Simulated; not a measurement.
## BAs (F-43m), random displacements

These are results of DFT r2SCAN, scalar-relativistic, plane waves, PAW, not measurements. Settings: plane waves to 500 eV, k-mesh 6×6×6 (Γ-centred), Gaussian smearing 0.05 eV. No spin polarisation. Energies are free energies at this smearing, counted from the undisturbed cell; pressure is positive in compression.

The undisturbed cell (as given, not relaxed at this level):

```xyz
8
Lattice="4.7770 0.0000 0.0000 0.0000 -4.7770 0.0000 0.0000 0.0000 -4.7770" Properties=species:S:1:pos:R:3 pbc="T T T"
B     0.0000   -2.3885   -2.3885
B     2.3885    0.0000   -2.3885
B     2.3885   -2.3885    0.0000
B     0.0000    0.0000    0.0000
As    3.5827   -3.5827   -3.5827
As    1.1943   -1.1943   -3.5827
As    1.1943   -3.5827   -1.1943
As    3.5827   -1.1943   -1.1943
```

The atoms are displaced (Å, in the unstrained cell):

| atom | ux | uy | uz |
| --- | --- | --- | --- |
| B1 | -0.215 | -0.164 | -0.259 |
| B2 | -0.060 | -0.208 | 0.080 |
| B3 | 0.403 | -0.285 | 0.241 |
| B4 | -0.370 | -0.492 | 0.555 |
| As5 | 0.233 | 0.155 | -0.114 |
| As6 | -0.474 | 0.262 | -0.457 |
| As7 | 0.148 | 0.167 | -0.292 |
| As8 | 0.335 | 0.564 | 0.246 |

The cell is not strained.

Question: What are the energy change, the stress and the forces?

Answer: ΔE = 4362.6 meV/atom; stress (xx, yy, zz, yz, xz, xy; compression positive) (137.98, 46.87, 58.66, -4.83, 47.55, -50.01) GPa.
| atom | Fx (eV/Å) | Fy | Fz |
| --- | --- | --- | --- |
| B1 | 9.91 | 9.17 | 12.20 |
| B2 | -0.88 | 1.25 | 0.04 |
| B3 | -13.76 | 9.70 | -12.67 |
| B4 | -62.64 | 28.06 | -1.39 |
| As5 | 1.98 | -15.32 | 0.92 |
| As6 | 71.34 | -28.72 | 15.69 |
| As7 | 0.39 | -0.07 | 0.46 |
| As8 | -6.33 | -4.08 | -15.25 |

Cost: 1 run of about 0.78 core-minutes, on AMD EPYC 9R45 (Zen 5) (shared hosts).